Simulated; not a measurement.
**ScAl: a faulty run and its cure**

The input below was meant for crystalline ScAl, with PBEsol, plane waves and PAW.

```yaml
crystal:
  lattice:
    - [3.37034897, 0.0, 0.0]
    - [0.0, 3.37034897, 0.0]
    - [0.0, 0.0, 3.37034897]
  atoms:
    - { symbol: Sc, position: [0.5, 0.5, 0.5] }
    - { symbol: Al, position: [0.0, 0.0, 0.0] }
basis:
  ecutwfc: 110
kpoints:
  mp_grid: { grid: [12, 12, 12] }
hamiltonian:
  xc: pbesol
scf:
  occupations: { method: gaussian, width: 0.1 }
  max_iter: 52
output:
  forces: true
  stress: true
  eigenvalues: true
```

Command:

```bash
dft run input.yaml --threads 1 --pin off --max-ram 2560MiB --backend cpu --events-out ev --progress --plain --runs-dir out
```

Output, shortened (HF is the Harris–Foulkes energy, dr2 the density residual in eV):

```text
Basis set: ecut = 110 eV, 93 PW (Γ), exchange–correlation on 24×24×24 points (8 copies of the dense FFT grid, shifted against one another)
Bands: 11, of which v1, the nominal top of the filled ones, is band 7 counted from 1 (6 counted from 0)
Symmetry: 48 space group operations
Space group: Pm-3m (ITA 221), of the structure as read, at distance tolerance 3.4e-5 Å
k-points: 84 of 1728
PAW frozen core: Sc, regenerated for the run's functional, and the local potential with it (the file was generated under x = pbe(κ = 0.804, μ = 0.2195), c = pbe(β = 0.0667))
PAW frozen core: Al, regenerated for the run's functional, and the local potential with it (the file was generated under x = pbe(κ = 0.804, μ = 0.2195), c = pbe(β = 0.0667))
Initial density: superposition of atomic densities, corrected by the library's trained network
SCF iter   1: HF=-2598.221709 eV  Δρ=2.48e-1  dr2=1.61e1
SCF iter   2: HF=-2590.456780 eV  Δρ=1.33e-1  dr2=4.86e0
SCF iter   3: HF=-2587.340150 eV  Δρ=1.02e-2  dr2=8.32e-2
SCF iter   4: HF=-2587.336297 eV  Δρ=3.40e-3  dr2=8.47e-3
SCF iter   5: HF=-2587.333886 eV  Δρ=4.60e-4  dr2=8.30e-5
SCF iter   6: HF=-2587.317177 eV  Δρ=1.38e-4  dr2=1.35e-5
SCF iter   7: HF=-2587.317174 eV  Δρ=2.27e-5  dr2=2.80e-7
SCF iter   8: F=-2587.317174 eV  HF=-2587.317174 eV  Δρ=1.83e-6  dr2=1.85e-9
SCF 1 converged in 8 iterations: F = -2587.317174 eV  dr2 = 1.85e-9
SCF converged after 8 iterations
Free energy (F): -2587.317174 eV
E sigma→0 (E₀):  -2587.313207 eV
Entropy (-TS):   -0.007935 eV (-3.968 meV/atom)
Fermi energy:    10.512731 eV
--- Forces (eV/Å), atoms counted from 1 ---
  atom   1  Sc     0.00000000    -0.00000000    -0.00000000
  atom   2  Al    -0.00000000     0.00000000    -0.00000000
--- Stress (GPa, compression-positive) ---
        3.464354       0.000000       0.000000
        0.000000       3.464354       0.000000
        0.000000       0.000000       3.464354
  P = ⅓ Tr σ = 3.4644 GPa (34.644 kbar)
```

Problem. The run converged, but its numbers aren't those of the intended crystal and state. Why?

Solution. The fault is a cutoff far under the potentials' need. The plane waves can't represent the pseudo-wavefunctions. The cure is the recommended cutoff.

Fix (which also takes the iteration limit of the reference run):

```diff
 basis:
-  ecutwfc: 110
+  ecutwfc: 420
 scf:
-  max_iter: 52
```

Result of the mended run: a pressure of -1.80 GPa, no gap. The faulty run's energy lay 24.77 eV per atom higher.

Time of the mended run: 4.8 s on 1 thread of Intel(R) Xeon(R) Processor @ 2.70GHz, on a shared host, peak memory 0.35 GiB.